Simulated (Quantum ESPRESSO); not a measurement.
MnNi3:

```
Ni Mn
1.0
     3.59300    0.00000    0.00000
     0.00000    3.59300    0.00000
     0.00000    0.00000    3.59300
Ni Mn
3 1
Direct
  0.50000 0.50000 0.00000
  0.50000 0.00000 0.50000
  0.00000 0.50000 0.50000
  0.00000 0.00000 0.00000
```

* Program: Quantum ESPRESSO 7.5
* Task: relaxation of cell and atoms
* Functional: PBEsol
* Dispersion: D3(BJ)
* Potentials or basis: GBRV 1.5 PBEsol
* Cutoff: 612 eV
* Density cutoff: 4898 eV
* k mesh: 3 × 3 × 3
* Occupations: fermi-dirac, width 0.05 eV
* Spin: collinear spin, ferromagnetic start
* Starting moments: [1.0, 1.0, 1.0, 4.0] μB

At the start: pressure -18.5 GPa; volume 11.60 Å³/atom.

Task: How do energy, volume and symmetry change on relaxing?

Result: Over 5 steps the energy falls by 71.5 meV/atom and the volume is 10.45 Å³/atom (-9.8 %); space group Pm-3m (No. 221, to 0.05 Å); moment 4.44 μB per cell.

The path:
```
step  energy change (eV)  largest force (eV/Å)  pressure (GPa)  volume (Å³)
   1              0.0000                0.0000          -18.55        46.38
   2             -0.0715                0.0000          -16.58        45.72
   3             -0.2750                0.0000            4.22        41.09
   4             -0.2862                0.0000           -0.58        41.92
   5             -0.2862                0.0000           -0.09        41.82
```

Final structure:
```
Ni Mn
1.0
     3.47096    0.00000    0.00000
     0.00000    3.47096    0.00000
     0.00000    0.00000    3.47096
Ni Mn
3 1
Direct
  0.50000 0.50000 0.00000
  0.50000 0.00000 0.50000
  0.00000 0.50000 0.50000
  0.00000 0.00000 0.00000
```

Caveat: the k mesh is coarse (spacing up to 0.58 Å⁻¹), so the values aren't converged; pairwise dispersion overbinds metals, which lowers pressure and volume.

Timing: the PBEsol+D3(BJ) cell relaxation behind this (4 atoms in its input) took 1.7 min (wall time) on 2 MPI ranks of Arm Neoverse V1. The host was shared with other jobs, which can slow a run.
